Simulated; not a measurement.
**One input on several machines: PBE, a 2×1×1 supercell of LaMg2Pd (Cmcm), with one vacancy**

The runs below are of the program on an Arm Neoverse N1 node (56 of its 64 cores, memory capped at 64 GiB); a node with four NVIDIA GB300 Max-Q cards and 144 Grace (Neoverse V2) cores; a node with four NVIDIA GB200 cards and 144 Grace (Neoverse V2) cores; a node with eight NVIDIA H100 80GB cards and 96 AMD EPYC 7R13 cores; an Intel Xeon 6975P-C node (Granite Rapids, 96 cores, 192 hardware threads, 360 GiB), one at a time and with no other job on the machine; times are wall-clock times from launch to exit. Times and memory are rounded to two significant figures, and ratios are formed from the unrounded values. A row is a single run, so small differences between rows aren't established. System services beside the runs took up to 5 cores (rounded up). Runs with a thread on every core shared the cores with them. Precision is the program's default, which can work at lower precision in parts of a run. Card memory is the largest of readings taken every 0.4 s, so short peaks can be missed, and it isn't given for runs under about 3 s. It shows what a run took, which needn't be the least that it can run in: the program holds more work at once where threads and free memory allow.

Commands are shown without the flags for output files and display.

* atoms: 15
* valence electrons: 185
* cell volume: 379.5 Å³
* cutoff (chosen by the program): 420 eV
* k mesh: 6×11×6
* k points solved: 136
* symmetry operations used (translations within a supercell counted): 2
* plane waves at Γ: 7437
* dense FFT grid: 90×45×64
* bands at the start: 111
* spin: none
* first density: atoms corrected by the program's trained network

The input file:

```yaml
accuracy: high
crystal:
  lattice:
    - [4.343034, -10.492198, 0.000000]
    - [2.171517, 5.246099, 0.000000]
    - [0.000000, 0.000000, 8.327307]
  atoms:
    - { symbol: La, position: [0.219720, 0.560561, 0.250000] }
    - { symbol: Mg, position: [0.076873, 0.846253, 0.445919] }
    - { symbol: Mg, position: [0.423127, 0.153747, 0.554081] }
    # ... 11 more atoms, left out here ...
    - { symbol: Pd, position: [0.638756, 0.722487, 0.750000] }
kpoints:
  mp_grid: { grid: [6, 11, 6] }
hamiltonian:
  xc: pbe
scf:
  occupations: { method: fermi_dirac, width: 0.1 }
output: { forces: true, stress: true, eigenvalues: true }
```

| machine share | command | wall time | SCF clock | outside it | CPU time | SCF iterations | threads | the cards share | host memory (GiB) | fullest card (GiB) |
| --- | --- | --- | --- | --- | --- | --- | --- | --- | --- | --- |
| 1 × GB200 | dft run input.yaml --backend cuda --devices 1 | 5.4 s | 4.0 s | 1.4 s | 110 s | 11 | 72 |  | 2.2 | 41 |
| 1 × GB300 | dft run input.yaml --backend cuda --devices 1 | 8.4 s | 7.1 s | 1.4 s | 5.0 min | 11 | 72 |  | 2.4 | 41 |
| 1 × H100 | dft run input.yaml --backend cuda --devices 1 | 7.2 s | 4.8 s | 2.4 s | 2.2 min | 11 | 48 |  | 1.7 | 31 |
| 2 × GB200 | dft run input.yaml --backend cuda --devices 2 | 4.5 s | 2.4 s | 2.1 s | 82 s | 11 | 2×72 | k points | 3.5 | 21 |
| 2 × GB300 | dft run input.yaml --backend cuda --devices 2 | 6.1 s | 4.2 s | 2.0 s | 2.8 min | 11 | 2×72 | k points | 3.8 | 22 |
| 3 × H100 (the program's choice) | dft run input.yaml --backend cuda | 6.1 s | 2.3 s | 3.8 s | 65 s | 11 | 3×32 | k points | 3.2 | 12 |
| 4 × GB300 | dft run input.yaml --backend cuda --devices 4 | 7.2 s | 2.5 s | 4.7 s | 100 s | 11 | 4×36 | k points | 5.0 | 12 |
| 56 threads, Neoverse N1 | taskset -c 8-63 dft run input.yaml --backend cpu --max-ram 64GiB | 32 s | 31 s | 0.86 s | 29 min | 11 | 56 |  | 10 |  |
| 96 threads, Xeon 6975P-C | dft run input.yaml --threads 96 --backend cpu | 7.0 s | 6.5 s | 0.48 s | 9.9 min | 11 | 96 |  | 17 |  |

The SCF clock is the program's own. It runs from the start of the first SCF loop to the final result and holds forces, stress, later SCFs and response steps. Outside it lie start-up, exit and the set-up ahead of the first loop, which depends on the cell and the method.

Threads written as a×b are a pools of b host workers, as the log lists them; the log's own count of threads can differ.

The machines don't compute alike at the default precision: the logs show emulated matrix products on GB200 and GB300, and some doubles held as pairs of floats on GB300.

The runs on cards also kept host threads busy (see the CPU time), so differences between cards can come from their hosts too.

Among these rows the slowest by wall time (56 threads, Neoverse N1) takes 7.2 times as long as the fastest (2 × GB200). Up to 66 % of a wall time lies outside the SCF clock (4 × GB300), so the wall times show the speed at the clocked work only in part. On the SCF clock alone the slowest (56 threads, Neoverse N1) takes 13 times as long as the fastest (3 × H100 (the program's choice), with 2 × GB200 within 5 %).

The gap on the SCF clock between 2 × GB300 and 2 × GB200 (4.2 s against 2.4 s) lies mostly in the eigensolver (2.6 s against 1.3 s). Its cause wasn't traced.

The gap on the SCF clock between 1 × GB300 and 1 × GB200 (7.1 s against 4.0 s) lies mostly in the eigensolver (4.4 s against 2.5 s). Its cause wasn't traced.

**Question.** How long does the same input take on 4 × GB200 (dft run input.yaml --backend cuda --devices 4)?

**Answer.** 5.6 s, in 11 SCF iterations, about 3 % more than the time on 1 × GB200 (too small a difference for single runs to establish); peak host memory 4.7 GiB, 12 GiB on the fullest card. Of the wall time 1.6 s is on the SCF clock and 4.0 s outside. On the SCF clock alone it is 0.39 times that on 1 × GB200 (1.6 s against 4.0 s). The cards share k points, with 4 pools of 36 host workers by the log's list (its own count of threads can differ). The gap on the SCF clock between 4 × GB300 and 4 × GB200 (2.5 s against 1.6 s) lies mostly in the eigensolver (1.4 s against 0.77 s). Its cause wasn't traced.
